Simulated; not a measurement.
HF in its lowest state found on the top face of a (101) slab of Si2W (I4/mmm (No. 139)), 9 planes, outer planes Si (top) and Si (bottom); 1 a cell of 13.52 Å², its atoms last:

```yaml
crystal:
  lattice:
    - [3.20250, 0.00000, 0.00000]
    - [-1.60125, 4.22320, 0.00000]
    - [0.00000, 0.00000, 27.45925]
  atoms:
    - { symbol: Si, position: [0.43017, 0.86034, 0.30955] }
    - { symbol: W, position: [0.14376, 0.28752, 0.34565] }
    - { symbol: Si, position: [0.85735, 0.71469, 0.38175] }
    - { symbol: Si, position: [0.57393, 0.14786, 0.41747] }
    - { symbol: W, position: [0.28651, 0.57285, 0.45347] }
    - { symbol: Si, position: [0.00081, 0.00135, 0.49007] }
    - { symbol: Si, position: [0.71484, 0.42896, 0.52713] }
    - { symbol: W, position: [0.42499, 0.84932, 0.55883] }
    - { symbol: Si, position: [0.13405, 0.26815, 0.59409] }
    - { symbol: F, position: [0.12671, 0.07511, 0.70214] }
    - { symbol: H, position: [0.37343, 0.01099, 0.69724] }
```

Computed with DFT PBEsol, scalar-relativistic, plane waves, PAW. Plane waves to 420 eV, a k mesh through Γ of 10×7×1 on the computed 11-atom cell and Gaussian smearing (0.10 eV); no spin polarisation. A dipole correction removes the field between periodic images along c.

The clean top face has a work function of 5.06 eV. Adsorption changes the slab's dipole along +c by Δp = -0.0212 e·Å a cell (-0.10 D an adsorbate).

Q: What change of work function does the Helmholtz equation give?

A: A sheet of dipoles makes a step in an electron's potential energy of −e·Δp/(ε0·A), and e/ε0 = 180.95 eV·Å for Δp in e·Å: −180.95 × (-0.0212)/13.52 = +0.28 eV. This is the change of φ(top) − φ(bottom). If the bottom face is unmoved, φ(top) becomes 5.35 eV.

Q: How does that compare with the calculation?

A: φ(top) changes by +0.28 eV and φ(bottom) by 0.00 eV, so their difference changes by +0.28 eV. The bottom face hardly moves.

Q: What does the sign say about the electrons?

A: The change of dipole points into the surface (negative end outward), so the work function rises. The molecule's own dipole can set this sign. Δp also holds the adsorbate's own dipole and the moves of the surface atoms, so it isn't a charge transfer alone.

Spin-orbit coupling is left out, which matters for the bands of heavy elements.

Wall-clock times, where recorded: PBEsol cell relaxation (3 atoms), 1.7 min on one thread; PBEsol relaxation (5 runs, 2 to 11 atoms), 48 s to 11 min each on 1 to 2 threads. They ran on Intel Xeon 6975P-C (Granite Rapids) or Intel Xeon Platinum 8259CL (Skylake/Cascade Lake), where recorded. Launch command of the longest: `dft run input.yaml --threads 2 --pin off --max-ram 5120MiB --backend cpu --events-out ev --progress --plain --runs-dir out`. The times give a sense of scale, and aren't a controlled comparison. Some hosts were shared with other jobs. The program was a development build.
